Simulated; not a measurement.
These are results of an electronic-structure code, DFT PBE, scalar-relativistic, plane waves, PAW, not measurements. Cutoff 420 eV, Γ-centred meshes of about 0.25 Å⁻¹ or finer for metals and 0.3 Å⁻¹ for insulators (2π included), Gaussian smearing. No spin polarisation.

Relaxed structures of SrPd5, with energies over the first row. Coordination counts all near atoms (those within 1.25 times the shortest distance at each site; a plus sign parts nearer from farther groups; a slash parts the counts of unlike sites).

| # | form | sites | V (Å³/atom) | coordination | ΔE (meV/atom) |
| --- | --- | --- | --- | --- | --- |
| 1 | CaCu5 type, P6/mmm | Sr 1a; Pd 2c, 3g | 19.1 | Sr 6+12, Pd 8/6+6 | 0 |
| 2 | F-43m | Sr 4d; Pd 16e, 4b | 18.5 | Sr 16, Pd 6+6/16 | 106 |

A further structure, relaxed alike:

```xyz
6
Lattice="2.6056 1.5043 5.3221 -2.6056 1.5043 5.3221 0.0000 -3.0087 5.3221" Properties=species:S:1:pos:R:3 pbc="T T T"
Sr    0.0000    0.0000    0.0000
Pd    0.0000   -1.5043    2.6611
Pd    1.3028    0.7522    2.6611
Pd   -1.3028    0.7522    2.6611
Pd    0.0000    0.0000    9.2992
Pd    0.0000    0.0000    6.6672
```

**Question.** Where does it fall in the ranking, and at what energy?

**Answer.** It is the highest, 327 meV/atom above row 1, with space group R-3m (No. 166) and 20.9 Å³/atom. Counting all near atoms, this cell has Sr 12, Pd 1+6/4+6 and row 1 has Sr 6+12, Pd 8/6+6. Sr is surrounded by 6 Pd at 3.06 Å and 6 Pd at 3.30 Å; around Pd on a site of symmetry 2/m lie 4 Pd at 2.61 Å, 4 Pd at 2.92 Å and 2 Sr at 3.06 Å; Pd on a site of symmetry 3m has 1 Pd at 2.63 Å, 6 Pd at 2.92 Å and 3 Sr at 3.30 Å.

Trial moments fell under 0.15 μB along the way in P6/mmm, F-43m and R-3m; another start might hold them. With atoms moved at random, row 1 came back. Row 2 and the further cell had no clear such test and can be saddle points. Row 1 has the structure into which a cell as deposited in COD relaxes.

Wall times, where recorded: PBE single point (3 runs, 6 atoms), 34 to 94 s each on one thread; PBE cell relaxation (5 runs, 6 atoms), 62 s to 2.3 min each on one thread; PBE phonon run, 24 min on 3 threads. They ran on Intel Xeon at 2.5 GHz (Skylake/Cascade Lake). Launch command of the longest: `dft run input.yaml --threads 3 --pin off --max-ram 7680MiB --backend cpu --events-out ev --progress --plain --runs-dir out`. The times give a sense of scale, and aren't a controlled comparison. The hosts were shared, so the times are rough. The program was a development build.
